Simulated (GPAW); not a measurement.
Set up this calculation in GPAW 26.7.0, as an ASE script.

```yaml
Task: equation of state
Functional: LDA
Potentials_or_basis: JTH PAW 2.0, LDA
Cutoff: 600 eV
Basis: pw
k_mesh: 6 × 6 × 3
Occupations: fermi-dirac, width 0.05 eV
Spin: no spin polarisation
Maxiter: 150
Eos_scales: "[0.94, 0.96, 0.98, 1.0, 1.02, 1.04, 1.06]"
Data_set: Ga jth, P jth
```

Crystal: GaP.

```xyz
4
Lattice="3.8417 0.0000 0.0000 -1.9209 3.3270 0.0000 0.0000 0.0000 6.3329" Properties=species:S:1:pos:R:3 pbc="T T T"
Ga    0.0000    2.2180    0.0003
Ga    1.9209    1.1090    3.1668
P     0.0000    2.2180    2.3682
P     1.9209    1.1090    5.5346
```

Measurements of this composition are mostly on another form, of space group No. 216.

These files were run (other wordings do the same):

run.py

```python
from ase import Atoms
from ase.eos import EquationOfState
from ase.io import Trajectory
from ase.units import GPa
from gpaw import GPAW, PW, setup_paths

setup_paths.insert(0, '.')

atoms = Atoms(['Ga', 'Ga', 'P', 'P'],
              cell=[[3.8417188846, 0.0, 0.0],
                    [-1.9208594423, 3.3270261483, 0.0],
                    [0.0, 0.0, 6.33293273]],
              scaled_positions=[[0.3333333333, 0.6666666667, 0.00005449],
                                [0.6666666667, 0.3333333333, 0.50005449],
                                [0.3333333333, 0.6666666667, 0.37394551],
                                [0.6666666667, 0.3333333333, 0.87394551]],
              pbc=True)

traj = Trajectory('eos.traj', 'w')
volumes, energies = [], []
for x in [0.94, 0.96, 0.98, 1.0, 1.02, 1.04, 1.06]:
    a = atoms.copy()
    a.set_cell(atoms.cell * x**(1 / 3), scale_atoms=True)
    calc = GPAW(mode=PW(600),
                xc='LDA',
                kpts={'size': (6, 6, 3), 'gamma': True},
                occupations={'name': 'fermi-dirac', 'width': 0.05},
                setups={'Ga': 'jth', 'P': 'jth'},
                nbands=-10,
                convergence={'density': 1e-05, 'energy': 1e-05},
                maxiter=150,
                txt=f'eos-{x:.2f}.txt')
    a.calc = calc
    energies.append(a.get_potential_energy(force_consistent=True))
    volumes.append(a.get_volume())
    p = -a.get_stress()[:3].mean() / GPa
    calc.write(f'eos-{x:.2f}.gpw')
    traj.write(a)
    print(f'{x:.2f} {volumes[-1]:10.4f} A^3 {energies[-1]:14.6f} eV {p:9.3f} GPa', flush=True)

v0, e0, B = EquationOfState(volumes, energies, eos='birchmurnaghan').fit()
print(f'V0 = {v0:.4f} A^3, E0 = {e0:.6f} eV, B0 = {B / GPa:.2f} GPa')
```

Potentials or basis: JTH PAW 2.0, LDA, pw.

The run is started by

```bash
$ OMP_NUM_THREADS=1 python run.py
```

Results of the run:

* Equilibrium volume: 19.55 Å³/atom
* Bulk modulus at fixed shape and positions: 91 GPa
* Pressure derivative of the bulk modulus: 4.9

Caveat: the program truncates these outside data sets; the cell was scaled at fixed shape and fractional positions, which overstates the stiffness of a crystal with free parameters, most of all of layers and chains.

It took 95 s on 1 thread of Intel(R) Xeon(R) 6975P-C (Granite Rapids), with other jobs on the host, peak memory 0.35 GiB.
